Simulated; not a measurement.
Bands of AlClO

```yaml
crystal:
  lattice:
    - [3.61000, 0.00000, 0.00000]
    - [0.00000, 3.62000, 0.00000]
    - [0.00000, 0.00000, 7.67000]
  atoms:
    - { symbol: Al, position: [0.00000, 0.50000, 0.07000] }
    - { symbol: Al, position: [0.50000, 0.00000, 0.93000] }
    - { symbol: Cl, position: [0.50000, 0.50000, 0.30000] }
    - { symbol: Cl, position: [0.00000, 0.00000, 0.70000] }
    - { symbol: O, position: [0.50000, 0.50000, 0.94000] }
    - { symbol: O, position: [0.00000, 0.00000, 0.06000] }
```

Atoms are numbered in the order listed.

The cell comes from COD entry 9009194, which wasn't checked; take it as a given geometry.

Computed with an electronic-structure code, DFT, PBE, all-electron LAPW, scalar-relativistic.

Sampling and basis: a Γ-centred 7×7×4 k mesh, Fermi–Dirac smearing of 0.03 eV, basis error target 0.5 meV/atom, no spin polarisation.

Points in fractions of the reciprocal vectors of this cell: Γ (0, 0, 0), X (0.5, 0, 0), S (0.5, 0.5, 0), Y (0, 0.5, 0), Z (0, 0, 0.5), U (0.5, 0, 0.5), R (0.5, 0.5, 0.5), T (0, 0.5, 0.5). The path joins them by straight lines in the order Γ–X–S–Y–Γ–Z–U–R–T; legs that retrace an earlier one aren't tabulated. Energies are in eV from the top of the valence band.

(1) List the levels at Y between -14 and 8 eV.

(2) List the levels at U between -14 and 8 eV.

(3) List the levels at Z between -14 and 8 eV.

(4) What is the band gap?

## Answers

(1) -13.18 (×2), -7.11 (×2), -4.95 (×2), -4.09 (×2), -1.37 (×2), -1.03 (×2), -0.87 (×2), 5.38 (×2), 6.30 (×2).

(2) -13.08 (×2), -6.24 (×2), -5.96 (×2), -4.43 (×2), -2.26 (×2), -0.75 (×2), -0.06 (×2), 5.57 (×2).

(3) -13.47, -13.16, -7.25, -6.40, -5.11, -4.51, -3.91, -3.18, -1.67, -1.06, -0.90, -0.74, -0.32, -0.04, 3.97, 4.00, 6.61, 6.93.

(4) 3.51 eV, indirect from the line Z (0, 0, 0.5)–U (0.5, 0, 0.5) to Γ.

The run behind this (6 atoms in its input) took 1.7 min (wall time) on 2 threads (processor not recorded). The program was a development build.
